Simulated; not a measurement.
## KCoF₃ (Pm-3m)

All numbers are calculated (PBE+U, U_eff = 3.0 eV (Dudarev form) on Co d, fully localised double counting, collinear spin, scalar-relativistic, 420 eV, PAW set soft_2, 5×5×5 mesh, Gaussian smearing of 0.05 eV) with a plane-wave PAW code.

```
K Co F
1.0
     4.07100    0.00000    0.00000
     0.00000    4.07100    0.00000
     0.00000    0.00000    4.07100
K Co F
1 1 3
Direct
  0.00000 0.00000 0.00000
  0.50000 0.50000 0.50000
  0.00000 0.50000 0.50000
  0.50000 0.00000 0.50000
  0.50000 0.50000 0.00000
```

The structure is that of a cell as deposited in COD, unrelaxed.

Cell and atoms stay fixed. Atoms count from 1 in the text and from 0 in parts of the program's output.

Two runs on this cell converged from different starts. The ends of their outputs, energies left out (λ are the eigenvalues of a shell's occupation matrix):

Run A:

```
Magnetization: 3.0000 μB (25.0000 up, 22.0000 down)
Absolute magnetization: 3.0188 μB (∫|ρ↑−ρ↓|, with the PAW one-centre terms)
Per-site moments (μB) at R_I (Å): [(-0.00048, 1.18744), (2.61459, 0.83964), (0.06040, 0.83964), (0.06040, 0.83964), (0.06040, 0.83964)]
Fermi energy:    6.951729 eV
--- Forces (eV/Å), atoms counted from 1 ---
  atom   1  K      0.00000000     0.00000000     0.00000000
  atom   2  Co     0.00000000     0.00000000     0.00000000
  atom   3  F      0.00000000     0.00000000     0.00000000
  atom   4  F      0.00000000     0.00000000     0.00000000
  atom   5  F      0.00000000     0.00000000     0.00000000
--- Stress (GPa, compression-positive) ---
        4.156912      -0.017945       0.017945
       -0.017945       4.156912       0.017945
        0.017945       0.017945       4.156912
  P = ⅓ Tr σ = 4.1569 GPa (41.569 kbar)
--- Löwdin populations: 5 sites ---
  site symbol       q [e]    m [muB]
     0      K      8.1846     0.0004
     1     Co     15.6099     2.7665
     2      F      7.6796     0.0750
     3      F      7.6796     0.0750
     4      F      7.6796     0.0750
--- Occupation matrices: 1 shell (run DFT+U table (all-electron-ortho-atomic); ε = 5.90e-3) ---
  Co1 d_3D up     Tr n = 4.9906  λ = 0.996 0.996 0.999 0.999 0.999
  Co1 d_3D dn     Tr n = 2.2224  λ = 0.040 0.094 0.094 0.997 0.997
```

Run B:

```
Magnetization: 3.0000 μB (25.0000 up, 22.0000 down)
Absolute magnetization: 3.0188 μB (∫|ρ↑−ρ↓|, with the PAW one-centre terms)
Per-site moments (μB) at R_I (Å): [(-0.00085, 1.18744), (2.58635, 0.83964), (0.08224, 0.83964), (0.08224, 0.83964), (0.08224, 0.83964)]
Entropy (-TS):   -0.013412 eV (-2.682 meV/atom)
Fermi energy:    6.437051 eV
--- Forces (eV/Å), atoms counted from 1 ---
  atom   1  K      0.00000000     0.00000000     0.00000000
  atom   2  Co     0.00000000     0.00000000     0.00000000
  atom   3  F      0.00000000     0.00000000     0.00000000
  atom   4  F      0.00000000     0.00000000     0.00000000
  atom   5  F      0.00000000     0.00000000     0.00000000
--- Stress (GPa, compression-positive) ---
        2.714193       0.000000       0.000000
        0.000000       2.714193       0.000000
        0.000000       0.000000       2.714193
  P = ⅓ Tr σ = 2.7142 GPa (27.142 kbar)
--- Löwdin populations: 5 sites ---
  site symbol       q [e]    m [muB]
     0      K      8.1815     0.0006
     1     Co     15.6745     2.6954
     2      F      7.6604     0.1002
     3      F      7.6604     0.1002
     4      F      7.6604     0.1002
--- Occupation matrices: 1 shell (run DFT+U table (all-electron-ortho-atomic); ε = 1.13e-4) ---
  Co1 d_3D up     Tr n = 4.9908  λ = 0.996 0.996 0.999 0.999 0.999
  Co1 d_3D dn     Tr n = 2.2888  λ = 0.093 0.093 0.701 0.701 0.701
```

Q: Which run lies higher in energy, by how much, and why?

A: Run B, by 184.3 meV/atom. Run B has no gap on the mesh (a metal), yet a whole-number cell moment of 3 μB, as a half-metal would have; run A has 7 d electrons in filled orbitals, 3 of them unpaired, the high-spin filling, a gap of 2.68 eV and a whole-number cell moment of 3 μB, as a collinear insulator must have. Run B kept 48 symmetry operations, run A 12. Run B spreads its shell electrons over partly filled bands where run A fills whole orbitals. With J = 0 the Hubbard energy is (U/2) Σ λ(1 − λ), a penalty on fractional natural occupations. The sums Σ λ(1 − λ) over the cell's shells are 0.22 for run A and 0.81 for run B, which at U/2 = 1.50 eV give 0.34 and 1.21 eV per cell. Of the difference of 0.92 eV per cell, the Hubbard term gives 0.87 eV and all other terms 0.05 eV, so most of it is the Hubbard term. The other terms are taken on each state's own density, so they aren't the result of a run without U.

With one Co ion in the cell, Co moments can't oppose each other.

In the lower state the fixed cell carries a pressure of 4.2 GPa (the cell is smaller than this level of theory would relax to); relaxing would change energies and could change the order of close states.

Run B started from: ferromagnetic start, free, symmetry kept, no search, moments Co2 3.00 μB. Run A started from: ferromagnetic start, free, default search, moments Co2 3.00 μB. At this level the cell was started in 11 ways. Run A holds the lowest state found for this cell, which doesn't make it the ground state. For metallic states the mesh is coarse, so energy differences carry some meV/atom. U is one value of a scan, not fitted to this compound, so the states needn't resemble the real material's. Gaps are Kohn–Sham gaps over the k-mesh alone and may be smaller between its points.

Time and hardware: 11 timed runs behind this (inputs of 5 atoms) needed 1.2 to 15 s of wall time each (median 2.6 s), on 4 threads of AMD EPYC 7B13 (Zen 3). Launch command: `dft run input.yaml --threads 4 --pin off --max-ram 6144MiB --backend cpu --events-out ev --progress --plain --runs-dir out`. The hosts were shared, and the program was a development build.
